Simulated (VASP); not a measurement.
# Al2O3 (R3m) in VASP: notebook, part 4 of 4

VASP 6.6.1. The steps go on from the part before.

### Step 5. Band structure, TB-mBJ

File POSCAR:

```
Al2O3
1.0
    1.5008432480      0.8665122532      5.7667137800
   -1.5008432480      0.8665122532      5.7667137800
    0.0000000000     -1.7330245065      5.7667137800
Al O
2 3
Direct
    0.3067396100      0.3067396100      0.3067396100
    0.8070612800      0.8070612800      0.8070612800
    0.1934948100      0.1934948100      0.1934948100
    0.4178758700      0.4178758700      0.4178758700
    0.9718274100      0.9718274100      0.9718274100
```

File INCAR.step1:

```
SYSTEM = Al2O3
PREC = Accurate
ENCUT = 520
EDIFF = 1E-5
ISMEAR = 0
SIGMA = 0.02
LREAL = .FALSE.
LASPH = .TRUE.
NELM = 80
ALGO = Normal
ISIF = 2
LWAVE = .TRUE.
LCHARG = .FALSE.
GGA = PE
KPAR = 2
```

File INCAR.step2:

```
SYSTEM = Al2O3
PREC = Accurate
ENCUT = 520
EDIFF = 1E-6
ISMEAR = 0
SIGMA = 0.02
LREAL = .FALSE.
LASPH = .TRUE.
NELM = 80
ALGO = Normal
ISIF = 2
LWAVE = .FALSE.
LCHARG = .FALSE.
METAGGA = MBJ
ISTART = 1
KPAR = 2
```

File KPOINTS:

```
regular mesh
0
G
  10 10 10
  0 0 0
```

File KPOINTS_OPT:

```
path GLB1,BZGX,QFP1Z,LP
10
line-mode
reciprocal
 0.0000000000  0.0000000000  0.0000000000  G
 0.5000000000  0.0000000000  0.0000000000  L

 0.5000000000  0.0000000000  0.0000000000  L
 0.5000000000  0.1817189146 -0.1817189146  B1

 0.8182810854  0.5000000000  0.1817189146  B
 0.5000000000  0.5000000000  0.5000000000  Z

 0.5000000000  0.5000000000  0.5000000000  Z
 0.0000000000  0.0000000000  0.0000000000  G

 0.0000000000  0.0000000000  0.0000000000  G
 0.3408594573  0.0000000000 -0.3408594573  X

 0.6591405427  0.3408594573  0.0000000000  Q
 0.5000000000  0.5000000000  0.0000000000  F

 0.5000000000  0.5000000000  0.0000000000  F
 0.6591405427  0.6591405427  0.1817189146  P1

 0.6591405427  0.6591405427  0.1817189146  P1
 0.5000000000  0.5000000000  0.5000000000  Z

 0.5000000000  0.0000000000  0.0000000000  L
 0.8182810854  0.3408594573  0.3408594573  P
```

Potentials or basis: VASP PAW PBE potentials, release 64 (Al, O).

Started as:

```
$ cat potpaw_PBE.64/Al/POTCAR potpaw_PBE.64/O/POTCAR > POTCAR
$ cp INCAR.step1 INCAR
$ mpirun -np 2 vasp_std > vasp.out
$ cp INCAR.step2 INCAR
$ mpirun -np 2 vasp_std > vasp.out
```

OUTCAR:

```text
SYSTEM = Al2O3
   PREC = Accurate
   ENCUT = 520
   EDIFF = 1E-6
   ISMEAR = 0
   LREAL = .FALSE.
   LASPH = .TRUE.
   NELM = 80
   ISIF = 2
   METAGGA = MBJ
   ISTART = 1

 ion  position               nearest neighbor table
   1  0.307  0.307  0.307-   5 1.73   5 1.73   5 1.73   4 1.92   3 1.96   2 3.36   2 3.36   2 3.36

   2  0.807  0.807  0.807-   3 1.96   3 1.96   3 1.96   4 1.98   4 1.98   4 1.98   1 3.36   1 3.36
                             1 3.36
   3  0.193  0.193  0.193-   1 1.96   2 1.96   2 1.96   2 1.96
   4  0.418  0.418  0.418-   1 1.92   2 1.98   2 1.98   2 1.98
   5  0.972  0.972  0.972-   1 1.73   1 1.73   1 1.73

  LATTYP: Found a trigonal (rhomboedric) cell.
 ALAT       =     6.0214916558
 COS(alpha) =     0.8757511181

  Lattice vectors:

 A1 = (   1.5008432480,   0.8665122532,   5.7667137800)
 A2 = (  -1.5008432480,   0.8665122532,   5.7667137800)
 A3 = (   0.0000000000,  -1.7330245065,   5.7667137800)

Analysis of symmetry for initial positions (statically):
=====================================================================
 Subroutine PRICEL returns:
[... 183 lines left out ...]
 fundamental gap:      6.2375302268
 Fermi energy:         6.8542539306

 k-point     1 :       0.0000    0.0000    0.0000
  band No.  band energies     occupation
      1     -14.0972      2.00000
      2     -12.4225      2.00000
      3     -11.3473      2.00000
      4       2.0954      2.00000
      5       2.6160      2.00000
      6       2.9081      2.00000
[... 433 lines left out ...]
      3     -11.1826      2.00000
      4       0.3577      2.00000
      5       1.7317      2.00000
      6       1.9775      2.00000
[... 8 lines left out ...]
     15      18.2210      0.00000
     16      20.4012      0.00000

 [... further k-points ...]

------------------------ aborting loop because EDIFF is reached ----------------------------------------

  FORCE on cell =-STRESS in cart. coord.  units (eV):
  Direction    XX          YY          ZZ          XY          YZ          ZX
  --------------------------------------------------------------------------------------
  -------------------------------------------------------------------------------------
  Total       27.2564461     27.2564461     29.4302922      0.0000000     -0.0000000      0.0000000
  in kB      970.4878890    970.4878890   1047.8894439      0.0000000     -0.0000000      0.0000000
  external PRESSURE =     996.2884073 kB  Pullay stress =       0.0000000 kB

 VOLUME and BASIS-vectors are now :
 -----------------------------------------------------------------------------
  energy-cutoff  :      520.00
  volume of cell :       45.00
      direct lattice vectors                 reciprocal lattice vectors
     1.500843248  0.866512253  5.766713780     0.333146050  0.192341962  0.057802996
    -1.500843248  0.866512253  5.766713780    -0.333146050  0.192341962  0.057802996
     0.000000000 -1.733024507  5.766713780     0.000000000 -0.384683923  0.057802996

 POSITION                                       TOTAL-FORCE (eV/Angst)
 -----------------------------------------------------------------------------------
      0.00000     -0.00000      5.30664         0.000000     -0.000000      0.165861
      0.00000     -0.00000     13.96227         0.000000      0.000000     -0.009453
      0.00000     -0.00000      3.34749         0.000000     -0.000000      0.264283
      0.00000     -0.00000      7.22931         0.000000      0.000000     -0.208725
      0.00000     -0.00000     16.81275         0.000000      0.000000     -0.211966
 -----------------------------------------------------------------------------------
    total drift:                                0.000000     -0.000000      0.316735

  FREE ENERGIE OF THE ION-ELECTRON SYSTEM (eV)
  ---------------------------------------------------
  free  energy   TOTEN  =        56.2637935818 eV

  energy  without entropy=       56.2637935818  energy(sigma->0) =       56.26379358
```

OUTCAR.step1:

```text
SYSTEM = Al2O3
   PREC = Accurate
   ENCUT = 520
   EDIFF = 1E-5
   ISMEAR = 0
   LREAL = .FALSE.
[... 694 lines left out ...]
      0.00000     -0.00000      3.34749         0.000000     -0.000000      0.076708
      0.00000     -0.00000      7.22931         0.000000      0.000000     -0.047372
      0.00000     -0.00000     16.81275         0.000000      0.000000     -0.008799
 -----------------------------------------------------------------------------------
    total drift:                                0.000000     -0.000000      0.000035

  FREE ENERGIE OF THE ION-ELECTRON SYSTEM (eV)
  ---------------------------------------------------
  free  energy   TOTEN  =       -36.9130810013 eV

  energy  without entropy=      -36.9130810013  energy(sigma->0) =      -36.91308100
```

OSZICAR.step1:

```text
N       E                     dE             d eps       ncg     rms          rms(c)
DAV:   1     0.979080515204E+02    0.97908E+02   -0.12843E+04  3712   0.139E+03
DAV:   2    -0.378647640789E+02   -0.13577E+03   -0.13335E+03  4664   0.277E+02
DAV:   3    -0.415525537876E+02   -0.36878E+01   -0.36843E+01  4936   0.544E+01
DAV:   4    -0.415698838484E+02   -0.17330E-01   -0.17329E-01  5112   0.385E+00
DAV:   5    -0.415700699890E+02   -0.18614E-03   -0.18614E-03  5208   0.369E-01    0.131E+01
DAV:   6    -0.369239696078E+02    0.46461E+01   -0.19538E+01  4168   0.331E+01    0.461E+00
DAV:   7    -0.369104336088E+02    0.13536E-01   -0.30045E-01  5008   0.440E+00    0.241E+00
DAV:   8    -0.369083180101E+02    0.21156E-02   -0.33207E-02  5336   0.226E+00    0.750E-01
DAV:   9    -0.369125807249E+02   -0.42627E-02   -0.11454E-02  5224   0.113E+00    0.204E-01
DAV:  10    -0.369131721339E+02   -0.59141E-03   -0.17460E-03  4912   0.380E-01    0.722E-02
DAV:  11    -0.369130705237E+02    0.10161E-03   -0.31401E-04  5376   0.181E-01    0.389E-02
DAV:  12    -0.369130819349E+02   -0.11411E-04   -0.96152E-05  5296   0.942E-02    0.963E-03
DAV:  13    -0.369130810013E+02    0.93354E-06   -0.73419E-06  3080   0.285E-02
   1 F= -.36913081E+02 E0= -.36913081E+02  d E =-.148222E-28
```

Wall time 21 min (2 MPI ranks of Intel Xeon Platinum 8488C (Sapphire Rapids), shared host); peak memory 0.4 GiB.

What came out:

| Quantity | Value |
| --- | --- |
| Band gap on the k mesh | 6.24 eV, direct |
| Band gap along the path | 6.24 eV, direct |

Levels at the corners of the path, in eV from the valence-band top:
| point | band 10 | band 11 | band 12 | band 13 | band 14 | band 15 |
| --- | --- | --- | --- | --- | --- | --- |
| Γ | -0.89 | -0.89 | 0.00 | 6.24 | 9.86 | 10.02 |
| L | -2.01 | -0.97 | -0.81 | 9.29 | 10.36 | 11.69 |
| L | -2.01 | -0.97 | -0.81 | 9.29 | 10.36 | 11.69 |
| B1 | -1.96 | -1.29 | -0.76 | 10.53 | 12.22 | 12.55 |
| B | -1.96 | -1.29 | -0.76 | 10.53 | 12.22 | 12.55 |
| Z | -1.63 | -0.95 | -0.95 | 7.68 | 8.36 | 9.97 |
| Z | -1.63 | -0.95 | -0.95 | 7.68 | 8.36 | 9.97 |
| Γ | -0.89 | -0.89 | 0.00 | 6.24 | 9.86 | 10.02 |
| Γ | -0.89 | -0.89 | 0.00 | 6.24 | 9.86 | 10.02 |
| X | -1.82 | -1.39 | -0.77 | 10.55 | 12.23 | 12.54 |
| Q | -1.82 | -1.39 | -0.77 | 10.55 | 12.23 | 12.54 |
| F | -2.10 | -1.20 | -1.04 | 9.10 | 10.48 | 11.37 |
| F | -2.10 | -1.20 | -1.04 | 9.10 | 10.48 | 11.37 |
| P1 | -1.61 | -1.13 | -1.06 | 9.13 | 10.45 | 11.47 |
| P1 | -1.61 | -1.13 | -1.06 | 9.13 | 10.45 | 11.47 |
| Z | -1.63 | -0.95 | -0.95 | 7.68 | 8.36 | 9.97 |
| L | -2.01 | -0.97 | -0.81 | 9.29 | 10.36 | 11.69 |
| P | -1.61 | -1.13 | -1.06 | 9.13 | 10.45 | 11.47 |

Caveat: the PAW data sets were made with another functional, which shifts forces and pressure a little.

### Step 6. The runs side by side

```csv
task,level,potentials or basis,cell,k mesh,cutoff (eV),ladder,gap on the mesh (eV),pressure (GPa),largest force (eV/Å)
core levels,LDA,"VASP PAW LDA potentials, release 64 (Al, O)",as given,10 × 10 × 10,520,-,4.22,-3.0,0.02
phonons,LDA,"VASP PAW LDA potentials, release 64 (Al, O)",relaxed,7 × 7 × 7,600,-,-,-,-
band structure,r2SCAN,"VASP PAW PBE potentials, release 64 (Al, O)",as given,10 × 10 × 10,520,gaps,5.10,0.4,0.02
band structure,TB-mBJ,"VASP PAW PBE potentials, release 64 (Al, O)",as given,10 × 10 × 10,520,gaps,6.24,-,-
```

Alike in all rows: no spin polarisation; smearing gaussian 0.02 eV.

Caveats: the PAW data sets were made with another functional, which shifts forces and pressure a little (some runs).

Total energies depend on the potentials used, so only differences within one code and one set of settings carry meaning.
